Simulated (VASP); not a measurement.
# AlAs, band structure: which settings are enough?

AlAs, F-43m (no. 216), 2 atoms in the cell. TB-mBJ; PAW potentials As, Al (PBE set). VASP 6.6.1.

Wanted: band energies at the path's corners within 0.006 eV; gap on the path within 0.003 eV.

What the run is for: bands; Accuracy asked: tight; Route: KPOINTS_OPT.

Caution: the series after EDIFF ran at its loose choice, so their scatter is partly unfinished convergence.

Band energies at the path's corners: the two highest filled and two next bands alone, counted from the valence top.

POSCAR:
```
AlAs
1.0
    0.0000000000      2.8304000000      2.8304000000
    2.8304000000      0.0000000000      2.8304000000
    2.8304000000      2.8304000000      0.0000000000
As Al
1 1
Direct
    0.7500000000      0.7500000000      0.7500000000
    0.0000000000      0.0000000000      0.0000000000
```

The series start from Plane-wave cutoff (eV): 280; k-point mesh: 6 × 6 × 6; k points a path segment: 12; Electronic threshold (eV): 1e-6; Bands in all (NBANDS): 16; Aspherical gradient terms in the spheres (LASPH): yes. Each series keeps the choices made before it, and each single choice may use up half of a tolerance. Times cover all steps of a run.

## Plane-wave cutoff (eV)

| Plane-wave cutoff (eV) | Band energies at the path's corners, largest deviation (eV) | Gap on the path (eV) |
|---|---|---|
| 190 | 0.0314 | 2.1663 |
| 240 | 0.0298 | 2.1726 |
| 280 | 0.0164 | 2.1716 |
| 310 | 0.0154 | 2.1700 |
| 380 | 0.0068 | 2.1693 |
| 480 (reference) | 0.0000 | 2.1653 |

Chosen: 480; the next looser run is off by more than half of the tolerance, so convergence isn't shown beyond this value.

## k-point mesh

| k-point mesh | Band energies at the path's corners, largest deviation (eV) | Gap on the path (eV) |
|---|---|---|
| 2 × 2 × 2 | 0.5479 | 2.6099 |
| 3 × 3 × 3 | 0.1409 | 2.2574 |
| 4 × 4 × 4 | 0.0445 | 2.1897 |
| 5 × 5 × 5 | 0.0152 | 2.1711 |
| 6 × 6 × 6 | 0.0055 | 2.1653 |
| 7 × 7 × 7 | 0.0020 | 2.1631 |
| 9 × 9 × 9 | 0.0002 | 2.1621 |
| 11 × 11 × 11 (reference) | 0.0000 | 2.1620 |

Chosen: 7 × 7 × 7, the loosest value from which every tighter one stays within half of the tolerance.

## k points a path segment

| k points a path segment | Band energies at the path's corners, largest deviation (eV) | Gap on the path (eV) | Time (s) |
|---|---|---|---|
| 5 | 0.0000 | 2.1631 | 30 |
| 8 | 0.0000 | 2.1631 | 35 |
| 12 | 0.0000 | 2.1631 | 40 |
| 20 | 0.0000 | 2.1631 | 52 |
| 32 (reference) | 0.0000 | 2.1631 | 68 |

Chosen: 5.

## Electronic threshold (eV)

| Electronic threshold (eV) | Band energies at the path's corners, largest deviation (eV) | Gap on the path (eV) | Time (s) |
|---|---|---|---|
| 0.001 | 0.0097 | 2.1534 | 18 |
| 0.0001 | 0.0014 | 2.1617 | 23 |
| 1e-5 | 0.0001 | 2.1631 | 27 |
| 1e-6 | 0.0000 | 2.1631 | 30 |
| 1e-7 (reference) | 0.0000 | 2.1631 | 36 |

Chosen: 0.0001.

## Bands in all (NBANDS)

| Bands in all (NBANDS) | Band energies at the path's corners, largest deviation (eV) | Gap on the path (eV) | Time (s) |
|---|---|---|---|
| 6 | 0.0035 | 2.1627 | 14 |
| 7 | 0.0007 | 2.1630 | 15 |
| 8 | 0.0006 | 2.1629 | 16 |
| 10 | 0.0004 | 2.1627 | 17 |
| 16 | 0.0006 | 2.1617 | 23 |
| 26 (reference) | 0.0000 | 2.1623 | 33 |

Chosen: 7.

All of these runs have EDIFF = 0.0001, as chosen above, so part of the differences may be unfinished self-consistency.

## Aspherical gradient terms in the spheres (LASPH)

| Aspherical gradient terms in the spheres (LASPH) | Band energies at the path's corners, largest deviation (eV) | Gap on the path (eV) | Time (s) |
|---|---|---|---|
| yes | 0.0000 | 2.1630 | 15 |
| no | 0.0213 | 2.1685 | 11 |

Chosen: yes; no other choice that stays within half of the tolerance saves 30 % of the time.

## All choices together

| Input | Band energies at the path's corners, largest deviation (eV) | Gap on the path (eV) |
|---|---|---|
| the program's defaults (naive) | 0.0660 | 2.2009 |
| chosen settings | 0.0020 | 2.1630 |
| reference settings throughout | 0.0000 | 2.1620 |

The chosen settings stay within the tolerance of the reference run, but the reference itself isn't shown to be converged in: Plane-wave cutoff (eV).

## The input

INCAR.step1:
```
SYSTEM = AlAs
ISMEAR = 0
SIGMA = 0.03
LWAVE = .TRUE.
LCHARG = .FALSE.
NBANDS = 7
PREC = Accurate
LASPH = .TRUE.
LREAL = .FALSE.
ALGO = Normal
EDIFF = 1E-4
NELM = 120
GGA_COMPAT = .FALSE.
ENCUT = 480
EFERMI = MIDGAP
GGA = PE
```

INCAR.step2, as INCAR.step1 but for:
```
- LWAVE = .TRUE.
- GGA = PE
+ METAGGA = MBJ
+ LWAVE = .FALSE.
+ LMIXTAU = .TRUE.
+ ISTART = 1
```

KPOINTS:
```
Automatic mesh
0
Gamma
  7 7 7
  0 0 0
```

KPOINTS_OPT:
```
path GXWKGLUWLK,UX
5
line-mode
reciprocal
 0.0000000000  0.0000000000  0.0000000000  G
 0.5000000000  0.0000000000  0.5000000000  X

 0.5000000000  0.0000000000  0.5000000000  X
 0.5000000000  0.2500000000  0.7500000000  W

 0.5000000000  0.2500000000  0.7500000000  W
 0.3750000000  0.3750000000  0.7500000000  K

 0.3750000000  0.3750000000  0.7500000000  K
 0.0000000000  0.0000000000  0.0000000000  G

 0.0000000000  0.0000000000  0.0000000000  G
 0.5000000000  0.5000000000  0.5000000000  L

 0.5000000000  0.5000000000  0.5000000000  L
 0.6250000000  0.2500000000  0.6250000000  U

 0.6250000000  0.2500000000  0.6250000000  U
 0.5000000000  0.2500000000  0.7500000000  W

 0.5000000000  0.2500000000  0.7500000000  W
 0.5000000000  0.5000000000  0.5000000000  L

 0.5000000000  0.5000000000  0.5000000000  L
 0.3750000000  0.3750000000  0.7500000000  K

 0.6250000000  0.2500000000  0.6250000000  U
 0.5000000000  0.0000000000  0.5000000000  X
```

Commands (each step's output is kept before the next begins):
```
cat potpaw_PBE.64/As/POTCAR potpaw_PBE.64/Al/POTCAR > POTCAR
cp INCAR.step1 INCAR
mpirun -np 1 vasp_std > vasp.out
cp INCAR.step2 INCAR
mpirun -np 1 vasp_std > vasp.out
```

Limits: 5 points a segment give these numbers, but are too few to draw the bands.

The chosen input took VASP 6.6.1 15 s on 1 core (Intel Xeon 6975P-C (Granite Rapids)), a shared host.

## An input that fails: cutoff far too low

It runs to its end, but against the unchanged starting input it is off by 0.4120 eV in the band energies at the path's corners, 0.2922 eV in the gap on the path.

Changes against the starting input:
```
(all steps)
- NELM = 120
- ENCUT = 280
+ NELM = 92
+ ENCUT = 80
```
